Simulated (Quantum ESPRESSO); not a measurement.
# TaS2 (P-3m1) in Quantum ESPRESSO: notebook

The runs below take TaS2 through relaxation of cell and atoms, with BP86+D4, PW86PBE+D4.

Everything below comes from runs of Quantum ESPRESSO 7.5. Logs are shortened: lines on timing, memory, paths and dates and some standing lists are left out, and cuts for length are marked.

## 1. The crystal as given

Symmetry: P-3m1, No. 164, trigonal system. Conventional cell: a = 3.350 Å, b = 3.350 Å, c = 5.860 Å, α = 90.00°, β = 90.00°, γ = 120.00°. Ta (site symmetry -3m) is surrounded by 6 S at 2.43 Å. Around S (site symmetry 3m) lie 3 Ta at 2.43 Å.

## 2. Relaxation of cell and atoms, BP86+D4

run.py

```python
import numpy as np
from ase.calculators.espresso import Espresso, EspressoProfile
from ase.io import read

atoms = read('TaS2.cif')

input_data = {
    'control': {'calculation': 'scf', 'prefix': 'pwscf', 'outdir': './tmp', 'tprnfor': True, 'tstress': True, 'disk_io': 'low'},
    'system': {'ecutwfc': 58.0, 'nbnd': 19, 'input_dft': 'bp', 'occupations': 'smearing', 'smearing': 'fd', 'degauss': 0.00367493},
    'electrons': {'conv_thr': 6e-10, 'electron_maxstep': 120, 'mixing_beta': 0.5},
}
pseudopotentials = {'S': 'S.upf', 'Ta': 'Ta.upf'}
profile = EspressoProfile(command='pw.x', pseudo_dir='pseudo')
dft = Espresso(profile=profile, input_data=input_data, pseudopotentials=pseudopotentials, kpts=(9, 9, 5), koffset=(0, 0, 0))
from ase.calculators.mixing import SumCalculator
from dftd4.ase import DFTD4
d4 = DFTD4(method='bp86')
atoms.calc = SumCalculator([dft, d4])

from ase.optimize import BFGS
from ase.filters import FrechetCellFilter
done = BFGS(FrechetCellFilter(atoms), trajectory='opt.traj').run(fmax=0.02, steps=30)
print('converged', done)
print('cell (A)', np.round(atoms.cell.cellpar(), 5))
print(f'energy {atoms.get_potential_energy():.8f} eV')
print('forces (eV/A)')
print(np.round(atoms.get_forces(), 6))
print('stress (eV/A^3, Voigt)')
print(np.round(atoms.get_stress(), 8))
print(f'Fermi level {dft.get_fermi_level():.4f} eV')
print(f'D4 part {d4.get_potential_energy(atoms):.8f} eV')
atoms.write('final.traj')
```

TaS2.cif

```cif
data_TaS2
_cell_length_a 3.35000000
_cell_length_b 3.35000000
_cell_length_c 5.86000000
_cell_angle_alpha 90.00000000
_cell_angle_beta 90.00000000
_cell_angle_gamma 120.00000000
_space_group_name_H-M_alt 'P1'
_space_group_name_Hall 'P 1'
_space_group_IT_number 1
loop_
_space_group_symop_operation_xyz
'x,y,z'
loop_
_atom_site_label
_atom_site_type_symbol
_atom_site_symmetry_multiplicity
_atom_site_Wyckoff_symbol
_atom_site_fract_x
_atom_site_fract_y
_atom_site_fract_z
_atom_site_occupancy
Ta1 Ta 1 a 0.0000000000 0.0000000000 0.0000000000 1
S1 S 1 a 0.6666666667 0.3333333333 0.7500000000 1
S2 S 1 a 0.3333333333 0.6666666667 0.2500000000 1
```

Potentials or basis: PseudoDojo 0.4.1 SR PBE standard.

On the command line:

```
$ OMP_NUM_THREADS=1 python run.py
```

Output:

```text
Step          Energy          fmax
BFGS:    0    -2380.502924        1.272039
BFGS:    1    -2380.554313        0.789437
BFGS:    2    -2380.582655        0.182348
BFGS:    3    -2380.584721        0.190830
BFGS:    4    -2380.593580        0.302192
BFGS:    5    -2380.596946        0.261485
BFGS:    6    -2380.598501        0.165249
BFGS:    7    -2380.599356        0.113371
BFGS:    8    -2380.601062        0.139276
BFGS:    9    -2380.603139        0.127146
BFGS:   10    -2380.604649        0.079888
BFGS:   11    -2380.605087        0.027487
BFGS:   12    -2380.605130        0.002606
converged True
cell (A) [  3.33686   3.33686   5.71939  90.       90.      120.     ]
energy -2380.60513022 eV
forces (eV/A)
[[-0.       -0.       -0.      ]
 [-0.        0.       -0.001856]
 [ 0.       -0.        0.001856]]
stress (eV/A^3, Voigt)
[ 3.3730e-05  3.3730e-05 -1.4177e-04  0.0000e+00 -0.0000e+00  0.0000e+00]
Fermi level 11.0896 eV
D4 part -1.71821444 eV
```

espresso.pwi:

```text
&CONTROL
   calculation      = 'scf'
   tstress          = .true.
   tprnfor          = .true.
   outdir           = './tmp'
   prefix           = 'pwscf'
   disk_io          = 'low'
   pseudo_dir       = 'pseudo'
/
&SYSTEM
   nbnd             = 19
   ecutwfc          = 58.0
   occupations      = 'smearing'
   degauss          = 0.00367493
   smearing         = 'fd'
   input_dft        = 'bp'
   ntyp             = 2
   nat              = 3
   ibrav            = 0
/
&ELECTRONS
   electron_maxstep = 120
   conv_thr         = 6e-10
   mixing_beta      = 0.5
/
&IONS
/
&CELL
/
&FCP
/
&RISM
/
ATOMIC_SPECIES
Ta 180.94788 Ta.upf
S 32.06 S.upf

K_POINTS automatic
9 9 5  0 0 0

CELL_PARAMETERS angstrom
3.33686476034627 -0.00000003890065 0.00000000039668
-1.66843241386209 2.88980963200247 -0.00000000039669
0.00000000068944 -0.00000000039805 5.71938524947958

ATOMIC_POSITIONS angstrom
Ta -0.0000000000 0.0000000000 0.0000000000  
S 1.6684323691 0.9632698513 4.1800757234  
S -0.0000000219 1.9265397414 1.5393095261
```

espresso.pwo:

```text
This program is part of the open-source Quantum ESPRESSO suite
     for quantum simulation of materials; please cite
         "P. Giannozzi et al., J. Phys.:Condens. Matter 21 395502 (2009);
         "P. Giannozzi et al., J. Phys.:Condens. Matter 29 465901 (2017);
         "P. Giannozzi et al., J. Chem. Phys. 152 154105 (2020);
     in publications or presentations arising from this work. More details at

Warning: card &CELL ignored
Warning: card &FCP ignored
Warning: card &RISM ignored

     IMPORTANT: XC functional enforced from input :
     Exchange-correlation= BP
                           (   1   1   1   1   0   0   0)
     Any further DFT definition will be discarded
     Please, verify this is what you really want

     Message from routine setup:
     using ibrav=0 with symmetry is DISCOURAGED, use correct ibrav instead

     G-vector sticks info
     --------------------
     sticks:   dense  smooth     PW     G-vecs:    dense   smooth      PW
     Sum         649     649    199                22193    22193    3671

     Using Slab Decomposition

     bravais-lattice index     =            0
     lattice parameter (alat)  =       6.3058  a.u.
     unit-cell volume          =     372.1806 (a.u.)^3
     number of atoms/cell      =            3
     number of atomic types    =            2
     number of electrons       =        25.00
     number of Kohn-Sham states=           19
     kinetic-energy cutoff     =      58.0000  Ry
     charge density cutoff     =     232.0000  Ry
     scf convergence threshold =      6.0E-10
     mixing beta               =       0.5000
     number of iterations used =            8  plain     mixing
     Exchange-correlation= BP
                           (   1   1   1   1   0   0   0)

     celldm(1)=   6.305761  celldm(2)=   0.000000  celldm(3)=   0.000000
     celldm(4)=   0.000000  celldm(5)=   0.000000  celldm(6)=   0.000000

     crystal axes: (cart. coord. in units of alat)
               a(1) = (   1.000000  -0.000000   0.000000 )
               a(2) = (  -0.500000   0.866025  -0.000000 )
               a(3) = (   0.000000  -0.000000   1.714000 )

     reciprocal axes: (cart. coord. in units 2 pi/alat)
               b(1) = (  1.000000  0.577350 -0.000000 )
               b(2) = (  0.000000  1.154701  0.000000 )
               b(3) = ( -0.000000  0.000000  0.583431 )

     PseudoPot. # 1 for Ta read from file:
     Ta.upf
     Pseudo is Norm-conserving + core correction, Zval = 13.0
     Generated using ONCVPSP code by D. R. Hamann
     Using radial grid of 1450 points,  8 beta functions with:
                l(1) =   0
                l(2) =   0
                l(3) =   1
                l(4) =   1
                l(5) =   2
                l(6) =   2
                l(7) =   3
                l(8) =   3

     PseudoPot. # 2 for S  read from file:
     S.upf
     Pseudo is Norm-conserving + core correction, Zval =  6.0
     Generated using ONCVPSP code by D. R. Hamann
     Using radial grid of 1146 points,  6 beta functions with:
                l(1) =   0
                l(2) =   0
                l(3) =   1
                l(4) =   1
                l(5) =   2
                l(6) =   2

     atomic species   valence    mass     pseudopotential
     Ta               13.00   180.94788     Ta( 1.00)
     S                 6.00    32.06000     S ( 1.00)

     12 Sym. Ops., with inversion, found

   Cartesian axes

     site n.     atom                  positions (alat units)
         1        Ta     tau(   1) = (  -0.0000000   0.0000000   0.0000000  )
         2        S      tau(   2) = (   0.5000000   0.2886751   1.2526956  )
         3        S      tau(   3) = (  -0.0000000   0.5773503   0.4613041  )

     number of k points=    50  Fermi-Dirac smearing, width (Ry)=  0.0037
                       cart. coord. in units 2pi/alat
        k(    1) = (   0.0000000   0.0000000   0.0000000), wk =   0.0049383
        k(    2) = (  -0.0000000   0.0000000   0.1166861), wk =   0.0098765
        k(    3) = (  -0.0000000   0.0000000   0.2333723), wk =   0.0098765
        k(    4) = (   0.0000000   0.1283001   0.0000000), wk =   0.0296296
        k(    5) = (   0.0000000   0.1283001   0.1166861), wk =   0.0296296
        k(    6) = (   0.0000000   0.1283001   0.2333723), wk =   0.0296296
[... 42 lines left out ...]
        k(   49) = (  -0.2222222   0.5132002  -0.1166861), wk =   0.0592593
        k(   50) = (  -0.2222222   0.5132002  -0.2333723), wk =   0.0592593

     Dense  grid:    22193 G-vectors     FFT dimensions: (  32,  32,  54)

     Initial potential from superposition of free atoms

     starting charge      24.9990, renormalised to      25.0000
     Starting wfcs are   18 randomized atomic wfcs +    1 random wfcs

     Self-consistent Calculation

     iteration #  1     ecut=    58.00 Ry     beta= 0.50
     Davidson diagonalization with overlap
     ethr =  1.00E-02,  avg # of iterations =  5.0

     Threshold (ethr) on eigenvalues was too large:
     Diagonalizing with lowered threshold

     Davidson diagonalization with overlap
     ethr =  5.09E-04,  avg # of iterations =  1.9

     total energy              =    -174.81116427 Ry
     estimated scf accuracy    <       0.13376583 Ry

     iteration #  2     ecut=    58.00 Ry     beta= 0.50
     Davidson diagonalization with overlap
     ethr =  5.35E-04,  avg # of iterations =  2.0

     total energy              =    -174.81881462 Ry
     estimated scf accuracy    <       0.09794366 Ry

     iteration #  3     ecut=    58.00 Ry     beta= 0.50
     Davidson diagonalization with overlap
     ethr =  3.92E-04,  avg # of iterations =  2.1

     total energy              =    -174.84193697 Ry
     estimated scf accuracy    <       0.02506056 Ry

     iteration #  4     ecut=    58.00 Ry     beta= 0.50
     Davidson diagonalization with overlap
     ethr =  1.00E-04,  avg # of iterations =  1.4

     total energy              =    -174.84486178 Ry
     estimated scf accuracy    <       0.00074434 Ry

     iteration #  5     ecut=    58.00 Ry     beta= 0.50
     Davidson diagonalization with overlap
     ethr =  2.98E-06,  avg # of iterations =  5.8
[... 15 lines left out ...]
     total energy              =    -174.84497864 Ry
     estimated scf accuracy    <       0.00000007 Ry

     iteration #  8     ecut=    58.00 Ry     beta= 0.50
     Davidson diagonalization with overlap
     ethr =  2.75E-10,  avg # of iterations =  2.9

     total energy              =    -174.84497867 Ry
     estimated scf accuracy    <          5.1E-09 Ry

     iteration #  9     ecut=    58.00 Ry     beta= 0.50
     Davidson diagonalization with overlap
     ethr =  2.05E-11,  avg # of iterations =  2.4

     total energy              =    -174.84497867 Ry
     estimated scf accuracy    <          6.8E-10 Ry

     iteration # 10     ecut=    58.00 Ry     beta= 0.50
     Davidson diagonalization with overlap
     ethr =  2.70E-12,  avg # of iterations =  2.3

     End of self-consistent calculation

          k = 0.0000 0.0000 0.0000 (  2793 PWs)   bands (ev):

   -57.6934 -24.1374 -24.1053 -24.1053  -3.9593  -1.8470   3.9663   7.2724
     7.2724  10.1258  10.4986  10.4986  11.1030  11.2857  11.2857  14.7472
    14.7472  16.3597  16.6056

          k =-0.0000 0.0000 0.1167 (  2786 PWs)   bands (ev):

   -57.6934 -24.1375 -24.1053 -24.1053  -3.8369  -2.0931   4.4040   7.2926
     7.2926   9.0302  10.4048  10.4048  11.2697  11.2697  11.7570  14.9602
    14.9602  16.4602  17.1283

          k =-0.0000 0.0000 0.2334 (  2798 PWs)   bands (ev):

   -57.6934 -24.1376 -24.1053 -24.1053  -3.5449  -2.5646   5.3959   7.3265
     7.3265   7.5815  10.2620  10.2620  11.2432  11.2432  12.1762  15.3265
    15.3265  16.8466  17.9203

          k = 0.0000 0.1283 0.0000 (  2773 PWs)   bands (ev):

   -57.6918 -24.1412 -24.1305 -24.1135  -3.7740  -1.8465   4.2054   6.9765
     7.3630   9.2184   9.8593  10.0911  11.0442  11.7505  11.9091  14.6277
    14.8089  17.2714  17.4049

          k = 0.0000 0.1283 0.1167 (  2783 PWs)   bands (ev):

   -57.6918 -24.1412 -24.1306 -24.1135  -3.6574  -2.0638   4.5804   6.9674
     7.3463   8.9362   9.4087   9.9023  11.2363  11.9188  12.2461  14.6935
    14.8217  17.2270  17.8435

          k = 0.0000 0.1283 0.2334 (  2793 PWs)   bands (ev):

   -57.6918 -24.1412 -24.1307 -24.1135  -3.3677  -2.5078   5.5030   6.6046
     7.3847   8.3399   8.9999   9.7654  11.3048  11.8977  12.7122  14.9076
    15.0334  17.5794  18.2231

          k = 0.0000 0.2566 0.0000 (  2787 PWs)   bands (ev):

   -57.6878 -24.2307 -24.1342 -24.1132  -3.2672  -1.8444   4.8525   6.5054
     7.3661   7.5150   9.1951   9.4872  10.7072  12.3606  12.5497  15.1768
    15.2432  18.2225  18.5010

          k = 0.0000 0.2566 0.1167 (  2780 PWs)   bands (ev):
[... 235 lines left out ...]
   -57.6810 -24.3627 -24.1870 -24.0835  -2.0728  -1.9733   5.0271   6.1510
     6.8080   7.0751   7.8840   8.1617  11.1467  12.7181  13.9519  15.2097
    16.9526  17.4209  18.1177

          k =-0.1111 0.4491-0.2334 (  2773 PWs)   bands (ev):

   -57.6810 -24.3627 -24.1870 -24.0836  -2.2109  -1.8087   4.8881   5.6929
     7.0326   7.2788   8.2148   8.3881  10.9010  12.7515  13.9617  14.9109
    16.6390  17.1787  17.7101

          k =-0.2222 0.5132-0.1167 (  2770 PWs)   bands (ev):

   -57.6790 -24.3575 -24.2469 -24.0749  -1.8911  -1.7344   4.9923   5.8466
     6.5599   7.1753   7.3353   8.0499  11.9633  12.6698  13.7859  14.9080
    16.3871  17.0869  18.7887

          k =-0.2222 0.5132-0.2334 (  2770 PWs)   bands (ev):

   -57.6790 -24.3575 -24.2468 -24.0750  -1.9866  -1.6323   4.9947   5.6962
     6.7223   7.0492   7.5878   8.1024  11.5247  12.5010  13.7141  15.1092
    17.0264  17.6308  18.3464

     the Fermi energy is    11.0896 ev

!    total energy              =    -174.84497867 Ry
     estimated scf accuracy    <          3.1E-11 Ry
     smearing contrib. (-TS)   =      -0.00092427 Ry
     internal energy E=F+TS    =    -174.84405439 Ry

     The total energy is F=E-TS. E is the sum of the following terms:
     one-electron contribution =     -50.60473750 Ry
     hartree contribution      =      35.29771743 Ry
     xc contribution           =     -42.63792664 Ry
     ewald contribution        =    -116.89910768 Ry

     convergence has been achieved in  10 iterations

     Forces acting on atoms (cartesian axes, Ry/au):

     atom    1 type  1   force =     0.00000000    0.00000000   -0.00000000
     atom    2 type  2   force =    -0.00000000    0.00000000    0.00043669
     atom    3 type  2   force =     0.00000000   -0.00000000   -0.00043669

     Total force =     0.000618     Total SCF correction =     0.000011

     Computing stress (Cartesian axis) and pressure

          total   stress  (Ry/bohr**3)                   (kbar)     P=       48.83
   0.00032562   0.00000000  -0.00000000           47.90        0.00       -0.00
   0.00000000   0.00032562   0.00000000            0.00       47.90        0.00
  -0.00000000   0.00000000   0.00034451           -0.00        0.00       50.68

=------------------------------------------------------------------------------=
   JOB DONE.
=------------------------------------------------------------------------------=
```

Run time: 6 min. Hardware: 1 thread of INTEL XEON PLATINUM 8581C at 2.10GHz (Emerald Rapids), shared host; peak memory 0.11 GiB.

Results:

```
Free energy                            : -2380.6053 eV
Relaxed volume                         : 18.38 Å³/atom
Relaxed cell                           : a = 3.337 Å, b = 3.337 Å, c = 5.719 Å, α = 90.00°, β = 90.00°, γ = 120.00°
Space group after relaxing (to 0.05 Å) : P-3m1 (No. 164)
Energy gained by relaxing              : 34.1 meV/atom
Ionic steps                            : 13
Pressure after relaxing                : 0.0 GPa
Band gap on the k mesh                 : none (metal or under the smearing width)
Dispersion energy per atom             : -0.573 eV
```

Step by step:
```tsv
step	energy change (eV)	largest force (eV/Å)	pressure (GPa)	volume (Å³)
1	0.0000	1.2720	5.39	56.95
2	-0.0514	0.7860	2.35	57.48
3	-0.0797	0.1526	-1.36	58.04
4	-0.0818	0.0982	-1.54	57.94
5	-0.0907	0.0776	-1.54	57.02
6	-0.0940	0.0726	-0.82	56.31
7	-0.0956	0.0022	-0.01	55.84
8	-0.0964	0.0459	0.36	55.67
9	-0.0981	0.1080	0.79	55.41
10	-0.1002	0.1295	0.92	55.15
11	-0.1017	0.0818	0.57	55.05
12	-0.1022	0.0236	0.14	55.11
13	-0.1022	0.0019	0.00	55.15
```

Final structure:
```
CELL_PARAMETERS angstrom
3.33686 0.00000 0.00000
-1.66843 2.88981 0.00000
0.00000 0.00000 5.71939
ATOMIC_POSITIONS crystal
Ta 0.00000 0.00000 0.00000
S 0.66667 0.33333 0.73086
S 0.33333 0.66667 0.26914
```

Caveat: the potentials were made for another functional, which shifts forces and pressure.

(Continued in part 2 of 2.)
